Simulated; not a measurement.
## Na3Bi: what symmetry allows forces and stress to be

```xyz
4
Lattice="0.0000 3.7953 3.7953 3.7953 0.0000 3.7953 3.7953 3.7953 0.0000" Properties=species:S:1:pos:R:3 pbc="T T T"
Na    1.8976    1.8976    1.8976
Na    5.6929    5.7829    5.6929
Na    3.7953    3.7953    3.7953
Bi    0.0000    0.0000    0.0000
```

These are results of an electronic-structure code, DFT PBE, scalar-relativistic, plane waves, PAW, not measurements.

Plane waves to 420 eV, a k mesh through Γ of 8×8×8 on the computed 4-atom cell and Gaussian smearing (0.10 eV); no spin polarisation.

This distorted cell has space group Imm2, with 4 operations.

Question: Without a calculation: in which directions can each atom feel a force?

Answer: A force must be left unchanged by every operation that keeps its atom in place, so it lies in the space that those operations leave fixed. Atoms that the group maps onto each other feel forces of one size.
```
atom site symmetry operations at the site equivalent to atom allowed force (Cartesian)
 Na1            mm2                       4                   1   along (0.00, 1.00, 0.00)
 Na2            mm2                       4                   2   along (0.00, 1.00, 0.00)
 Na3            mm2                       4                   3   along (0.00, 1.00, 0.00)
 Bi4            mm2                       4                   4   along (0.00, 1.00, 0.00)
```

That leaves 4 independent force components of 12, tied by 1 condition that the forces sum to zero, so 3 remain. A relaxation in this cell that keeps the symmetry moves the atoms in these directions alone.

Question: And the stress tensor?

Answer: It must be invariant under the point group, which leaves 3 independent components: yz, xy vanish; xx = zz.

Question: Do the computed values obey this?

Answer: Yes. Forces (eV/Å):
```
Na1  0.000  0.027  0.000
Na2  0.000 -0.164  0.000
Na3  0.000  0.046  0.000
Bi4  0.000  0.090  0.000
```

Stress (GPa, compression positive, xx yy zz yz xz xy): 0.88 0.87 0.88 0.00 -0.07 0.00. The program imposes the same operations on density, forces and stress, so this confirms the analysis and is no independent test of the calculation.

Spin–orbit coupling is left out, which can shift energies with elements as heavy as these.

The PBE single point behind this (4 atoms in its input) took 33 s (wall time) on one thread (processor not recorded). Launch command: `dft run input.yaml --threads 1 --pin off --max-ram 1331MiB --backend cpu --events-out ev --progress --plain --runs-dir out`. The program was a development build.
